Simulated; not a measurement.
## BiIO: computed DOS

```
Bi I O
1.0
     3.98500    0.00000    0.00000
     0.00000    3.98500    0.00000
     0.00000    0.00000    9.12900
Bi I O
2 2 2
Direct
  0.00000 0.50000 0.13200
  0.50000 0.00000 0.86800
  0.00000 0.50000 0.66800
  0.50000 0.00000 0.33200
  0.00000 0.00000 0.00000
  0.50000 0.50000 0.00000
```

The conventional cell has a = 3.985 Å, b = 3.985 Å, c = 9.129 Å, α = 90.00°, β = 90.00°, γ = 90.00°. Around Bi (atom 1) lie 4 O at 2.33 Å. I (atom 3) is surrounded by 4 Bi at 3.36 Å and 4 O at 3.63 Å. O (atom 5) has 4 Bi at 2.33 Å as nearest neighbours.

The cell is COD entry 9009164, as deposited and not checked against the literature; nothing was relaxed.

Spin–orbit coupling is left out, though it moves levels of the heavy atoms by tenths of an eV or more.

All numbers below come from DFT, PBE, all-electron LAPW, scalar-relativistic.

Settings: a Γ-centred 5×5×3 k mesh, Fermi–Dirac smearing of 0.03 eV, basis error target 1 meV/atom, no spin polarisation.

States per eV and cell, averaged over 0.6 eV, from -9.4 to 6.0 eV, with energies (bin centres) from the valence-band top; empty bins are left out. The partial columns, the largest 4 alone, are projections on Löwdin-orthogonalised atomic shells (those that the program's projection atoms carry: the occupied ones and, for some elements, an empty d or f shell; other empty shells have no column), summed over atoms of an element. Weights on diffuse s and p shells depend on that basis and aren't pure angular character.

| E (eV) | total | I 5p | O 2p | Bi 6p | Bi 6s |
| --- | --- | --- | --- | --- | --- |
| -9.2 | 0.92 | 0.03 | 0.11 | 0.01 | 0.65 |
| -8.6 | 0.62 | 0.02 | 0.05 | 0.00 | 0.42 |
| -8.0 | 0.34 | 0.02 | 0.01 | 0.00 | 0.23 |
| -5.6 | 0.81 | 0.05 | 0.48 | 0.23 | 0.00 |
| -5.0 | 3.38 | 0.24 | 2.02 | 0.97 | 0.02 |
| -4.4 | 2.49 | 0.22 | 1.51 | 0.70 | 0.01 |
| -3.8 | 3.19 | 0.49 | 1.72 | 0.80 | 0.07 |
| -3.2 | 4.66 | 0.82 | 2.59 | 1.04 | 0.11 |
| -2.6 | 3.96 | 0.95 | 2.26 | 0.60 | 0.04 |
| -2.0 | 4.35 | 2.17 | 1.73 | 0.25 | 0.12 |
| -1.4 | 5.34 | 3.28 | 1.56 | 0.18 | 0.23 |
| -0.8 | 7.90 | 5.97 | 1.16 | 0.27 | 0.36 |
| -0.2 | 3.92 | 3.30 | 0.33 | 0.09 | 0.15 |
| 1.6 | 0.03 | 0.00 | 0.00 | 0.02 | 0.00 |
| 2.2 | 0.23 | 0.02 | 0.01 | 0.16 | 0.00 |
| 2.8 | 2.75 | 0.35 | 0.18 | 1.77 | 0.01 |
| 3.4 | 2.96 | 0.32 | 0.32 | 1.93 | 0.03 |
| 4.0 | 4.87 | 0.49 | 0.67 | 3.19 | 0.07 |
| 4.6 | 5.20 | 0.53 | 0.91 | 3.13 | 0.06 |
| 5.2 | 3.60 | 0.32 | 0.72 | 2.11 | 0.01 |
| 5.8 | 0.37 | 0.03 | 0.07 | 0.21 | 0.00 |

Problem. Which of the resolved shells contributes most in the top eV of the valence band?

Solution. I 5p, with 80 % of all states there; O 2p follows with 11 %.

Timing: the run behind this (6 atoms in its input) took 58 s on 2 threads (processor not recorded). The program was a development build.
